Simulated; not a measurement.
The cell comes from COD entry 9010017, which wasn't checked; take it as a given geometry. The listed cell was then made from it by scaling, straining or moving an atom.

FeNi: DFT, PBE, PAW with the program's default frozen-core files, scalar-relativistic.

The relaxation starts from this cell:

```xyz
2
Lattice="2.5074 0.0000 0.0000 0.0000 2.5074 0.0000 0.0000 0.0000 3.5458" Properties=species:S:1:pos:R:3 pbc="T T T"
Fe    0.0000    0.0000    0.0000
Ni    1.2537    1.2537    1.7729
```

Output:

```
Engine: dft
Pseudopotentials: kind: paw
Pseudopotential: Fe, paw, valence charge 16, recommended cutoff 420 eV (normal)
Pseudopotential: Ni, paw, valence charge 18, recommended cutoff 420 eV (normal)
Functional definition: PBE
  parameter kappa = 0.804
  parameter beta = 0.06672455060314922
  exchange = pbe_x(kappa = kappa, mu = beta*pi^2/3)
  correlation = pbe_c(beta = beta)
Crystal: 2 atoms, lattice volume = 22.293 Å³
Basis set: ecut = 420 eV, 451 PW (Γ), exchange–correlation on 36×36×48 points (8 copies of the dense FFT grid, shifted against one another)
Bands: 24, of which v1, the nominal top of the filled ones, is band 17 counted from 1 (16 counted from 0)
Symmetry: 16 space group operations
Space group: P4/mmm (ITA 123), of the structure as read, at distance tolerance 2.8e-5 Å
Magnetic group: BNS 123.339 (UNI 999), of the structure as read, at distance tolerance 2.8e-5 Å
k-points: 140 of 1521
Non-local potential: Fe, projectors of the file, l = 0: 3, l = 1: 2, l = 2: 3, l = 3: 1
Non-local potential: Ni, projectors of the file, l = 0: 3, l = 1: 2, l = 2: 3, l = 3: 1
PAW form: soft (Blöchl's): semilocal exchange-correlation on the pseudo side does not see the compensation charge
PAW one-centre angular grid: Fe, 590 points (default); XC on 64 Gauss nodes
PAW one-centre angular grid: Ni, 590 points (default); XC on 64 Gauss nodes
Initial density: superposition of atomic densities (chi_scale 0.1, normalization cell)
Starting moments: Σ|m| = 4.5 μB on 2 of 2 sites
Initial wavefunctions: pseudopotential atomic-orbital guess
Functional: x = pbe(κ = 0.804, μ = 0.2195149727645171), c = pbe(β = 0.06672455060314922)
SCF iter   1: F=—  HF=-10319.441894 eV  |F-HF|=—  |Δ(HF+E_count)|=         —  Δρ=6.28e-2 (↑6.28e-2 ↓6.10e-2)  dr2=1.90e0  dr2_m=9.99e-2  M=3.778 μB ∫|m|=3.946 μB  β_m=0.30  ethr=3.10e-3  ⟨swp⟩=5.5  Hψ=24786  notcnv=0
Mixer restart at iter 1: flushing history
preconditioner: auto → none  [metal: Δε(μ)=0.023 eV  Ē_g=10.441 eV  σ=0.050 eV  W_gap=0.11  n_scr=6 (ndim 8)  ℏωp=33.4 eV  f_vac=0.000  D(μ)=1.76/eV (n_scr^D=20)  sad-step TF]
SCF iter   2: F=—  HF=-10318.903932 eV  |F-HF|=—  |Δ(HF+E_count)|=   5.38e-1  Δρ=3.98e-2 (↑2.02e-2 ↓3.98e-2)  dr2=2.16e-1  dr2_m=1.29e-1  M=3.681 μB ∫|m|=3.886 μB  β_m=0.34  ethr=3.10e-3  ⟨swp⟩=2.6  Hψ=12306  notcnv=0  defer=381
SCF iter   3: F=—  HF=-10319.507601 eV  |F-HF|=—  |Δ(HF+E_count)|=         —  Δρ=4.51e-2 (↑4.13e-2 ↓4.51e-2)  dr2=5.57e-2  dr2_m=3.56e-1  M=3.395 μB ∫|m|=3.611 μB  β_m=0.34  ethr=6.35e-4  ⟨swp⟩=2.8  Hψ=11345  notcnv=0  defer=383
Mixer restart at iter 3: flushing history
SCF iter   4: F=—  HF=-10319.870224 eV  |F-HF|=—  |Δ(HF+E_count)|=   3.63e-1  Δρ=4.55e-2 (↑2.28e-2 ↓4.55e-2)  dr2=8.83e-2  dr2_m=2.32e-1  M=3.341 μB ∫|m|=3.574 μB  β_m=0.67  ethr=1.64e-4  ⟨swp⟩=2.7  Hψ=14256  notcnv=0  defer=371
SCF iter   5: F=—  HF=-10320.292438 eV  |F-HF|=—  |Δ(HF+E_count)|=   4.22e-1  Δρ=2.95e-2 (↑2.95e-2 ↓2.05e-2)  dr2=4.10e-1  dr2_m=1.96e-2  M=3.278 μB ∫|m|=3.546 μB  β_m=0.62  ethr=1.64e-4  ⟨swp⟩=3.1  Hψ=14807  notcnv=0  defer=366
SCF iter   6: F=—  HF=-10320.358705 eV  |F-HF|=—  |Δ(HF+E_count)|=   6.63e-2  Δρ=1.72e-2 (↑1.09e-2 ↓1.72e-2)  dr2=1.06e-1  dr2_m=4.15e-3  M=3.231 μB ∫|m|=3.519 μB  β_m=0.54  ethr=1.64e-4  ⟨swp⟩=3.0  Hψ=14950  notcnv=0  defer=373
SCF iter   7: F=—  HF=-10320.345315 eV  |F-HF|=—  |Δ(HF+E_count)|=   1.34e-2  Δρ=3.34e-3 (↑3.34e-3 ↓1.62e-3)  dr2=3.15e-3  dr2_m=2.17e-4  M=3.220 μB ∫|m|=3.510 μB  β_m=0.56  ethr=1.64e-4  ⟨swp⟩=2.2  Hψ=11026  notcnv=0  defer=374
SCF iter   8: F=—  HF=-10320.344204 eV  |F-HF|=—  |Δ(HF+E_count)|=   1.11e-3  Δρ=8.06e-4 (↑4.68e-4 ↓8.06e-4)  dr2=1.56e-4  dr2_m=4.32e-5  M=3.222 μB ∫|m|=3.513 μB  β_m=0.66  ethr=9.25e-6  ⟨swp⟩=2.1  Hψ=12167  notcnv=0  defer=375
SCF iter   9: F=—  HF=-10320.344303 eV  |F-HF|=—  |Δ(HF+E_count)|=   9.89e-5  Δρ=1.42e-4 (↑1.42e-4 ↓1.40e-4)  dr2=1.01e-5  dr2_m=8.70e-7  M=3.221 μB ∫|m|=3.512 μB  β_m=0.82  ethr=4.59e-7  ⟨swp⟩=2.3  Hψ=8768  notcnv=0  defer=375
SCF iter  10: F=—  HF=-10320.344303 eV  |F-HF|=—  |Δ(HF+E_count)|=   8.25e-7  Δρ=3.89e-5 (↑1.42e-5 ↓3.89e-5)  dr2=4.84e-7  dr2_m=9.26e-8  M=3.221 μB ∫|m|=3.512 μB  β_m=0.85  ethr=2.97e-8  ⟨swp⟩=2.3  Hψ=10002  notcnv=0  defer=375
SCF iter  11: F=—  HF=-10320.344304 eV  |F-HF|=—  |Δ(HF+E_count)|=   9.86e-8  Δρ=1.54e-5 (↑7.69e-6 ↓1.54e-5)  dr2=3.59e-8  dr2_m=1.53e-8  M=3.221 μB ∫|m|=3.512 μB  β_m=0.92  ethr=1.42e-9  ⟨swp⟩=2.4  Hψ=9734  notcnv=0  defer=375
SCF iter  12: F=-10320.344303 eV  HF=-10320.344304 eV  |F-HF|=5.82e-8  |Δ(HF+E_count)|=   1.31e-9  Δρ=1.37e-5 (↑4.87e-6 ↓1.37e-5)  dr2=6.16e-8  dr2_m=4.14e-9  M=3.221 μB ∫|m|=3.512 μB  ethr=1.06e-10  ⟨swp⟩=5.4  Hψ=35898  notcnv=0
SCF 1 converged in 12 iterations: F = -10320.344303 eV  dr2 = 6.16e-8
  greatest PAW one-centre occupation: 1.002 electrons in one spin orbital (limit 2), on the Fe atom at site 0 (counted from 0), in its partial waves of l = 1
relax step   1: F+E_penalty+E_count = -10320.34430347 eV  Δ(F+E_penalty+E_count) = +0.000e0 eV  max|allowed force component| = 5.522e-30 eV/Å  Δτ_max = 0.0000 Å  P = +2.762 GPa  Ω = 22.293 Å³  (12 SCF iters, dr2 threshold 1.00e-7 eV, accepted)
Crystal: 2 atoms, lattice volume = 22.463 Å³
Initial density: handed on by an earlier stage of this run
Starting moments: Σ|m| = 4.5 μB on 2 of 2 sites; this step starts from the density that it was given
Initial wavefunctions: those handed on with the density
iter 1 solved again at ethr=3.04e-6 eV; its pass at ethr=3.10e-3 eV (dr2=1.03e-3 eV) is discarded
SCF iter   1: F=—  HF=-10320.346749 eV  |F-HF|=—  |Δ(HF+E_count)|=         —  Δρ=2.03e-3 (↑2.03e-3 ↓1.17e-3)  dr2=9.94e-4  dr2_m=2.09e-4  M=3.226 μB ∫|m|=3.523 μB  β_m=0.65  ethr=3.04e-6  ⟨swp⟩=2.0  Hψ=32173  notcnv=0
preconditioner: auto → none  [metal: Δε(μ)=0.004 eV  Ē_g=10.740 eV  σ=0.050 eV  W_gap=0.02  n_scr=2 (ndim 8)  ℏωp=33.2 eV  f_vac=0.000  D(μ)=1.18/eV (n_scr^D=14)]
SCF iter   2: F=—  HF=-10320.346945 eV  |F-HF|=—  |Δ(HF+E_count)|=   1.96e-4  Δρ=1.94e-3 (↑1.94e-3 ↓1.88e-3)  dr2=1.71e-3  dr2_m=1.94e-5  M=3.224 μB ∫|m|=3.520 μB  β_m=0.28  ethr=2.92e-6  ⟨swp⟩=2.0  Hψ=13142  notcnv=0
SCF iter   3: F=—  HF=-10320.346408 eV  |F-HF|=—  |Δ(HF+E_count)|=   5.37e-4  Δρ=4.66e-4 (↑2.58e-4 ↓4.66e-4)  dr2=1.65e-5  dr2_m=1.98e-5  M=3.226 μB ∫|m|=3.522 μB  β_m=0.44  ethr=2.92e-6  ⟨swp⟩=2.1  Hψ=9979  notcnv=0
SCF iter   4: F=—  HF=-10320.346507 eV  |F-HF|=—  |Δ(HF+E_count)|=   9.86e-5  Δρ=3.06e-4 (↑3.06e-4 ↓2.59e-4)  dr2=1.13e-5  dr2_m=1.20e-5  M=3.227 μB ∫|m|=3.523 μB  β_m=0.47  ethr=4.85e-8  ⟨swp⟩=2.0  Hψ=11250  notcnv=0
SCF iter   5: F=—  HF=-10320.346574 eV  |F-HF|=—  |Δ(HF+E_count)|=   6.76e-5  Δρ=1.49e-4 (↑8.42e-5 ↓1.49e-4)  dr2=6.48e-6  dr2_m=1.15e-6  M=3.228 μB ∫|m|=3.523 μB  β_m=0.73  ethr=3.32e-8  ⟨swp⟩=2.0  Hψ=10156  notcnv=0
SCF iter   6: F=—  HF=-10320.346605 eV  |F-HF|=—  |Δ(HF+E_count)|=   3.06e-5  Δρ=2.05e-5 (↑1.75e-5 ↓2.05e-5)  dr2=1.31e-8  dr2_m=6.70e-8  M=3.229 μB ∫|m|=3.524 μB  β_m=0.87  ethr=1.91e-8  ⟨swp⟩=2.1  Hψ=10310  notcnv=0
SCF iter   7: F=-10320.346605 eV  HF=-10320.346605 eV  |F-HF|=4.64e-8  |Δ(HF+E_count)|=   3.30e-7  Δρ=1.13e-5 (↑1.02e-5 ↓1.13e-5)  dr2=5.50e-8  dr2_m=7.87e-9  M=3.230 μB ∫|m|=3.524 μB  ethr=3.87e-11  ⟨swp⟩=5.0  Hψ=38319  notcnv=0
SCF 2 converged in 7 iterations: F = -10320.346605 eV  dr2 = 5.50e-8
relax step   2: F+E_penalty+E_count = -10320.34660513 eV  Δ(F+E_penalty+E_count) = -2.302e-3 eV  max|allowed force component| = 0.000e0 eV/Å  Δτ_max = 0.0000 Å  P = +1.252 GPa  Ω = 22.463 Å³  energy of the carried Pulay correction = -8.338e-5 eV  (7 SCF iters, dr2 threshold 2.00e-7 eV, accepted)
Crystal: 2 atoms, lattice volume = 22.608 Å³
iter 1 solved again at ethr=2.21e-6 eV; its pass at ethr=3.10e-3 eV (dr2=7.51e-4 eV) is discarded
SCF iter   1: F=—  HF=-10320.347321 eV  |F-HF|=—  |Δ(HF+E_count)|=         —  Δρ=1.67e-3 (↑1.67e-3 ↓1.01e-3)  dr2=7.04e-4  dr2_m=1.43e-4  M=3.233 μB ∫|m|=3.533 μB  β_m=0.65  ethr=2.21e-6  ⟨swp⟩=2.0  Hψ=32255  notcnv=0
preconditioner: auto → none  [metal: Δε(μ)=0.004 eV  Ē_g=10.683 eV  σ=0.050 eV  W_gap=0.02  n_scr=2 (ndim 8)  ℏωp=33.1 eV  f_vac=0.000  D(μ)=1.21/eV (n_scr^D=14)]
SCF iter   2: F=—  HF=-10320.347460 eV  |F-HF|=—  |Δ(HF+E_count)|=   1.40e-4  Δρ=1.62e-3 (↑1.62e-3 ↓1.57e-3)  dr2=1.21e-3  dr2_m=1.30e-5  M=3.232 μB ∫|m|=3.531 μB  β_m=0.28  ethr=2.07e-6  ⟨swp⟩=2.0  Hψ=12964  notcnv=0
SCF iter   3: F=—  HF=-10320.347080 eV  |F-HF|=—  |Δ(HF+E_count)|=   3.80e-4  Δρ=3.91e-4 (↑2.19e-4 ↓3.91e-4)  dr2=1.17e-5  dr2_m=1.40e-5  M=3.233 μB ∫|m|=3.532 μB  β_m=0.44  ethr=2.07e-6  ⟨swp⟩=2.1  Hψ=9585  notcnv=0
SCF iter   4: F=—  HF=-10320.347148 eV  |F-HF|=—  |Δ(HF+E_count)|=   6.86e-5  Δρ=2.55e-4 (↑2.55e-4 ↓2.13e-4)  dr2=7.98e-6  dr2_m=8.26e-6  M=3.234 μB ∫|m|=3.533 μB  β_m=0.47  ethr=3.44e-8  ⟨swp⟩=2.0  Hψ=11251  notcnv=0
SCF iter   5: F=—  HF=-10320.347194 eV  |F-HF|=—  |Δ(HF+E_count)|=   4.57e-5  Δρ=1.26e-4 (↑6.90e-5 ↓1.26e-4)  dr2=4.50e-6  dr2_m=8.42e-7  M=3.235 μB ∫|m|=3.533 μB  β_m=0.73  ethr=2.35e-8  ⟨swp⟩=2.0  Hψ=10111  notcnv=0
SCF iter   6: F=—  HF=-10320.347216 eV  |F-HF|=—  |Δ(HF+E_count)|=   2.19e-5  Δρ=1.73e-5 (↑1.55e-5 ↓1.73e-5)  dr2=6.72e-9  dr2_m=5.17e-8  M=3.236 μB ∫|m|=3.534 μB  β_m=0.87  ethr=1.32e-8  ⟨swp⟩=2.2  Hψ=10474  notcnv=0
SCF iter   7: F=-10320.347216 eV  HF=-10320.347216 eV  |F-HF|=8.00e-8  |Δ(HF+E_count)|=   2.04e-7  Δρ=1.37e-5 (↑1.08e-5 ↓1.37e-5)  dr2=8.84e-8  dr2_m=7.57e-9  M=3.236 μB ∫|m|=3.534 μB  ethr=1.98e-11  ⟨swp⟩=5.0  Hψ=38248  notcnv=0
SCF 3 converged in 7 iterations: F = -10320.347216 eV  dr2 = 8.84e-8
relax step   3: F+E_penalty+E_count = -10320.34721624 eV  Δ(F+E_penalty+E_count) = -6.111e-4 eV  max|allowed force component| = 1.933e-29 eV/Å  Δτ_max = 0.0000 Å  P = +0.011 GPa  Ω = 22.608 Å³  energy of the carried Pulay correction = -1.540e-4 eV  (7 SCF iters, dr2 threshold 2.00e-7 eV, accepted)
Crystal: 2 atoms, lattice volume = 22.611 Å³
iter 1 solved again at ethr=1.30e-9 eV; its pass at ethr=3.10e-3 eV (dr2=4.43e-7 eV) is discarded
SCF iter   1: F=—  HF=-10320.347218 eV  |F-HF|=—  |Δ(HF+E_count)|=         —  Δρ=5.15e-5 (↑3.30e-5 ↓5.15e-5)  dr2=4.33e-7  dr2_m=2.07e-7  M=3.236 μB ∫|m|=3.534 μB  β_m=0.65  ethr=1.30e-9  ⟨swp⟩=3.0  Hψ=35043  notcnv=0
preconditioner: auto → none  [metal: Δε(μ)=0.004 eV  Ē_g=10.676 eV  σ=0.050 eV  W_gap=0.02  n_scr=2 (ndim 8)  ℏωp=33.1 eV  f_vac=0.000  D(μ)=1.22/eV (n_scr^D=14)]
SCF iter   2: F=—  HF=-10320.347218 eV  |F-HF|=—  |Δ(HF+E_count)|=   1.53e-7  Δρ=4.34e-5 (↑4.34e-5 ↓3.64e-5)  dr2=7.30e-7  dr2_m=2.37e-8  M=3.236 μB ∫|m|=3.534 μB  β_m=0.30  ethr=1.27e-9  ⟨swp⟩=2.0  Hψ=11378  notcnv=0
SCF iter   3: F=—  HF=-10320.347218 eV  |F-HF|=—  |Δ(HF+E_count)|=   2.34e-7  Δρ=2.01e-5 (↑8.64e-6 ↓2.01e-5)  dr2=1.38e-8  dr2_m=4.05e-8  M=3.236 μB ∫|m|=3.534 μB  β_m=0.42  ethr=1.27e-9  ⟨swp⟩=2.3  Hψ=10347  notcnv=0
SCF iter   4: F=—  HF=-10320.347218 eV  |F-HF|=—  |Δ(HF+E_count)|=   4.45e-8  Δρ=8.57e-6 (↑8.57e-6 ↓5.51e-6)  dr2=1.63e-8  dr2_m=5.05e-9  M=3.236 μB ∫|m|=3.534 μB  β_m=0.36  ethr=4.06e-11  ⟨swp⟩=2.0  Hψ=11224  notcnv=0
SCF iter   5: F=—  HF=-10320.347218 eV  |F-HF|=—  |Δ(HF+E_count)|=   5.60e-9  Δρ=2.45e-6 (↑1.65e-6 ↓2.45e-6)  dr2=1.56e-9  dr2_m=4.17e-10  M=3.236 μB ∫|m|=3.534 μB  β_m=0.68  ethr=4.06e-11  ⟨swp⟩=2.1  Hψ=8905  notcnv=0
SCF iter   6: F=-10320.347218 eV  HF=-10320.347218 eV  |F-HF|=3.21e-9  |Δ(HF+E_count)|=   9.48e-9  Δρ=3.38e-6 (↑1.21e-6 ↓3.38e-6)  dr2=3.54e-9  dr2_m=2.59e-10  M=3.236 μB ∫|m|=3.534 μB  ethr=4.60e-12  ⟨swp⟩=4.9  Hψ=33098  notcnv=0
SCF 4 converged in 6 iterations: F = -10320.347218 eV  dr2 = 3.54e-9
relax step   4: F+E_penalty+E_count = -10320.34721802 eV  Δ(F+E_penalty+E_count) = -1.788e-6 eV  max|allowed force component| = 0.000e0 eV/Å  Δτ_max = 0.0000 Å  P = -0.016 GPa  Ω = 22.611 Å³  energy of the carried Pulay correction = -1.554e-4 eV  (6 SCF iters, dr2 threshold 1.94e-8 eV, accepted)
Initial wavefunctions: pseudopotential atomic-orbital guess (no wavefunctions were taken with the density)
iter 1 solved again at ethr=1.04e-9 eV; its pass at ethr=3.10e-3 eV (dr2=3.53e-7 eV) is discarded
SCF iter   1: F=—  HF=-10320.347329 eV  |F-HF|=—  |Δ(HF+E_count)|=         —  Δρ=1.40e-4 (↑1.40e-4 ↓4.36e-5)  dr2=1.85e-7  dr2_m=5.40e-7  M=3.236 μB ∫|m|=3.534 μB  β_m=0.65  ethr=1.04e-9  ⟨swp⟩=4.1  Hψ=51179  notcnv=0
preconditioner: auto → none  [metal: Δε(μ)=0.004 eV  Ē_g=10.675 eV  σ=0.050 eV  W_gap=0.02  n_scr=2 (ndim 8)  ℏωp=33.1 eV  f_vac=0.000  D(μ)=1.22/eV (n_scr^D=14)]
SCF iter   2: F=—  HF=-10320.347363 eV  |F-HF|=—  |Δ(HF+E_count)|=   3.45e-5  Δρ=5.06e-5 (↑5.06e-5 ↓1.61e-5)  dr2=6.32e-8  dr2_m=7.21e-8  M=3.236 μB ∫|m|=3.534 μB  β_m=0.61  ethr=5.43e-10  ⟨swp⟩=2.3  Hψ=9805  notcnv=0
SCF iter   3: F=—  HF=-10320.347368 eV  |F-HF|=—  |Δ(HF+E_count)|=   4.70e-6  Δρ=2.03e-5 (↑2.03e-5 ↓1.53e-5)  dr2=1.23e-7  dr2_m=8.34e-9  M=3.236 μB ∫|m|=3.534 μB  β_m=0.47  ethr=1.86e-10  ⟨swp⟩=2.0  Hψ=11270  notcnv=0
SCF iter   4: F=—  HF=-10320.347368 eV  |F-HF|=—  |Δ(HF+E_count)|=   1.08e-7  Δρ=2.80e-6 (↑2.80e-6 ↓8.47e-7)  dr2=7.95e-10  dr2_m=3.73e-10  M=3.236 μB ∫|m|=3.534 μB  β_m=0.43  ethr=1.86e-10  ⟨swp⟩=2.6  Hψ=11350  notcnv=0
SCF iter   5: F=—  HF=-10320.347367 eV  |F-HF|=—  |Δ(HF+E_count)|=   7.82e-7  Δρ=1.73e-6 (↑5.17e-7 ↓1.73e-6)  dr2=5.59e-10  dr2_m=1.90e-10  M=3.236 μB ∫|m|=3.534 μB  β_m=0.69  ethr=2.34e-12  ⟨swp⟩=2.0  Hψ=11356  notcnv=0
SCF iter   6: F=—  HF=-10320.347367 eV  |F-HF|=—  |Δ(HF+E_count)|=   1.33e-9  Δρ=7.96e-7 (↑6.98e-7 ↓7.96e-7)  dr2=1.53e-10  dr2_m=8.21e-11  M=3.236 μB ∫|m|=3.534 μB  β_m=0.74  ethr=1.64e-12  ⟨swp⟩=2.0  Hψ=9282  notcnv=0
SCF iter   7: F=—  HF=-10320.347367 eV  |F-HF|=—  |Δ(HF+E_count)|=  4.22e-10  Δρ=3.37e-7 (↑3.37e-7 ↓2.51e-7)  dr2=5.34e-12  dr2_m=1.36e-11  M=3.236 μB ∫|m|=3.534 μB  β_m=0.83  ethr=1.00e-12  ⟨swp⟩=2.0  Hψ=9158  notcnv=0
SCF iter   8: F=—  HF=-10320.347367 eV  |F-HF|=—  |Δ(HF+E_count)|=  3.64e-11  Δρ=1.15e-7 (↑1.15e-7 ↓7.86e-8)  dr2=7.74e-13  dr2_m=1.59e-12  M=3.236 μB ∫|m|=3.534 μB  β_m=0.91  ethr=1.00e-12  ⟨swp⟩=1.0  Hψ=6720  notcnv=0
SCF iter   9: F=-10320.347367 eV  HF=-10320.347367 eV  |F-HF|=1.82e-12  |Δ(HF+E_count)|=  3.64e-12  Δρ=8.67e-8 (↑2.40e-8 ↓8.67e-8)  dr2=2.90e-12  dr2_m=2.28e-13  M=3.236 μB ∫|m|=3.534 μB  ethr=1.00e-12  ⟨swp⟩=3.1  Hψ=24248  notcnv=0
SCF 5 converged in 9 iterations: F = -10320.347367 eV  dr2 = 2.90e-12
relax step   5: F+E_penalty+E_count = -10320.34736718 eV  Δ(F+E_penalty+E_count) = -1.492e-4 eV  max|allowed force component| = 3.057e-30 eV/Å  Δτ_max = 0.0000 Å  P = -0.016 GPa  Ω = 22.611 Å³  stress off target by 3.34e-2 GPa  SCF on the basis re-selected at this cell (its energy is not comparable with the rows above)  (9 SCF iters)
basis re-selected at this cell: Δ(F+E_penalty+E_count) = -1.492e-4 eV, ΔP = +0.001 GPa vs the last step (what re-selecting the basis moved, of the pressure what is left beyond the Pulay correction that the steps carried, after the strain that the cell walked since its last selection, with what the two solves' SCF thresholds leave and, on support functions, any second-order correction that the steps lacked; it is no measure of the basis error at this ecutwfc). This SCF's stress stands 3.34e-2 GPa from its target on what of the cell is left free (relax.cell.stress_tol is 5.00e-2 GPa) and its largest allowed force component is 3.06e-30 eV/Å (relax.f_tol is 5.00e-3 eV/Å): within both
SCF converged after 9 iterations
Magnetization: 3.2361 μB (18.6180 up, 15.3820 down)
Absolute magnetization: 3.5350 μB (∫|ρ↑−ρ↓|, with the PAW one-centre terms)
Spin contamination: 0.0840 ħ² per cell (⟨S²⟩ above its minimum at these occupations)
Per-site moments (μB) at R_I (Å): [(2.6488503436345674, 1.0369282139296552), (0.6772072424454092, 1.0369282139296552)]
Free energy (F): -10320.347367 eV
Harris-Foulkes:  -10320.347367 eV  (|F-HF|=1.82e-12)
Internal energy: -10320.337241 eV  (E = F + TS)
E sigma→0 (E₀):  -10320.342304 eV
Entropy (-TS):   -0.010127 eV (-5.063 meV/atom)
Fermi energy:    18.148765 eV
--- Per-component energies (eV) ---
  E_band       = -506.851774
  E_kinetic    = 631.141952
  E_local      = -5578.345966  (includes V_loc(G=0)·N_el)
  E_nonlocal   = 854.626316
  E_hartree    = 2335.174892
  E_xc         = -202.420387
  E_vxc        = -260.782579  (∫ρ·V_xc dr)
  E_paw        = -2996.085217  (= ΣΔE_a)
  E_vpaw       = -823.842356  (= ΣTr[D̂ρ^β])
  E_aug_tail   = 0.001102  (compensation charges beyond the density's cutoff)
  E_ewald      = -5364.429932
  E_smearing   = -0.010127  (= −TS)
  E_closure    = -0.000000  (closes the sum)
  Σ components = -10320.347367   (vs F -10320.347367, Δ=0.00e0)
--- Forces (eV/Å), atoms counted from 1 ---
  atom   1  Fe    -0.00000000    -0.00000000     0.00000000
  atom   2  Ni    -0.00000000    -0.00000000     0.00000000
  max |Σ_I F_I| component: 6.90e-30 eV/Å
--- Stress (GPa, compression-positive) ---
       -0.033431       0.000000       0.000000
        0.000000      -0.033431       0.000000
        0.000000       0.000000       0.020244
  P = ⅓ Tr σ = -0.0155 GPa (-0.155 kbar)
--- PAW observables at the nuclei: V_zz in 10²¹ V/m², potentials from the cell's mean, atoms counted from 1 ---
  atom   1  Fe V_zz =    +2.761158   η = 0.0000   by run symmetry: allowed
            electrostatic potential = -3212.423724 V   contact ρ = 100577.555698 e/Å³   contact ρ_s (e/Å³): all electrons -3.158726, valence +3.214158
  atom   2  Ni V_zz =    -0.432223   η = 0.0000   by run symmetry: allowed
            electrostatic potential = -3575.934992 V   contact ρ = 130409.528026 e/Å³   contact ρ_s (e/Å³): all electrons -3.515261, valence -1.343974
--- Band table (eV; the first three rows and the last of 280) ---
  k-point 0 ↑: bands = ["-85.5731", "-70.2997", "-45.9708", "-45.8855", "-45.8855", "-36.4670", "-36.1519", "-36.1519", "9.2598", "13.0663", "13.7486", "15.5996", "15.6146", "15.6146", "16.5733", "16.7453", "17.4948", "17.7206", "17.7206", "20.3874", "27.2379", "32.6302", "32.6302", "37.4991"]
  k-point 1 ↑: bands = ["-85.5731", "-70.2997", "-45.9707", "-45.8855", "-45.8855", "-36.4677", "-36.1520", "-36.1520", "9.4180", "13.0902", "13.7991", "15.5388", "15.6627", "15.6627", "16.5169", "16.7668", "17.4718", "17.6346", "17.6346", "19.6264", "28.2478", "32.8776", "32.8776", "37.5272"]
  k-point 2 ↑: bands = ["-85.5731", "-70.2997", "-45.9707", "-45.8854", "-45.8854", "-36.4696", "-36.1521", "-36.1521", "9.8827", "13.1180", "13.9456", "15.3662", "15.8050", "15.8050", "16.3607", "16.8285", "17.3985", "17.3985", "17.4063", "18.1349", "30.5064", "33.5942", "33.5942", "37.6114"]
  k-point 139 ↓: bands = ["-84.6321", "-67.1665", "-45.0888", "-45.0887", "-45.0465", "-33.3979", "-33.3977", "-33.3225", "14.8103", "15.5714", "15.6245", "15.6485", "16.6391", "16.6982", "17.4951", "18.5555", "19.4126", "20.5109", "24.9974", "25.7557", "26.3571", "27.3399", "28.4065", "29.2563"]
--- Relaxed structure (4 steps of the walk, 4 accepted, 1 SCFs on fresh bases) ---
  F+E_penalty+E_count = -10320.34736718 eV   max|allowed force component| = 3.057e-30 eV/Å   (the final SCF, on the basis selected at the relaxed cell)
  cell:  # Å, volume = 22.6115 Å³
    - [2.5137653671021947, 2.546951370904317e-35, 0.0]
    - [-1.7426509379871642e-35, 2.5137653671021947, 0.0]
    - [0.0, 0.0, 3.578324079641097]
  atoms:
    - { symbol: Fe, position: [9.338650292663931e-36, 1.608611746708759e-86, 0.0] }
    - { symbol: Ni, position: [0.5, 0.5, 0.49999999999999994] }
```

The run behind this (2 atoms in its input) took 90 s of wall time on one thread of Arm Neoverse N1. Launch command: `dft run input.yaml --threads 1 --pin off --max-ram 3072MiB --backend cpu --events-out ev --progress --plain --runs-dir out`. The host was shared, so the time is rough. The program was a development build.
